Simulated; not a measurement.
## Stiffness of LaAs from strained cells

```yaml
crystal:
  lattice:
    - [0.00000, 3.09908, 3.09908]
    - [3.09908, 0.00000, 3.09908]
    - [3.09908, 3.09908, 0.00000]
  atoms:
    - { symbol: La, position: [0.00000, 0.00000, 0.00000] }
    - { symbol: As, position: [0.50000, 0.50000, 0.50000] }
```

Atom numbers follow the list: La1, As2.

The conventional cell has a = 6.198 Å, b = 6.198 Å, c = 6.198 Å, α = 90.00°, β = 90.00°, γ = 90.00°. La (atom 1) is surrounded by 6 As at 3.10 Å. As (atom 2) is surrounded by 6 La at 3.10 Å.

The cell is the one relaxed in the Materials Project (mp-708), not relaxed further here; entries there can be hypothetical.

No spin–orbit coupling, which matters for the heavy atoms here.

Computed with DFT, PBEsol, all-electron LAPW, scalar-relativistic.

Numerical set-up: a Γ-centred 10×10×10 k mesh, Fermi–Dirac smearing of 0.05 eV, basis error target 1 meV/atom, no spin polarisation.

The unstrained cell is at -2.77 GPa. Large strains and very small stresses are left out. Each strain is applied once, with fractional coordinates held (clamped ions), and σ below is the change of stress, positive in tension. One finite strain gives stress–strain coefficients at this pressure with an error of the order of the strain times third-order constants, a few per cent for each per cent of strain. In a metal the k mesh adds noise of tens of per cent to soft shears.

Question: Estimate the stiffness probed by this change, and the stress that it gives: z strained by -2 % at fixed volume.

Answer: σzz − σxx = -3.79 GPa and εzz − εxx = -0.0302, so C11 − C12 = (σzz − σxx)/(εzz − εxx) = 126 GPa.

Run times: of two timed runs behind this (inputs of 2 atoms), the shorter needed 11 s of wall time and the longer 26 s, on one thread (processor not recorded). Launch command of the longer: `dft run input.yaml --threads 1 --pin off --max-ram 2048MiB --backend cpu --events-out ev --progress --plain --runs-dir out`. The program was a development build.
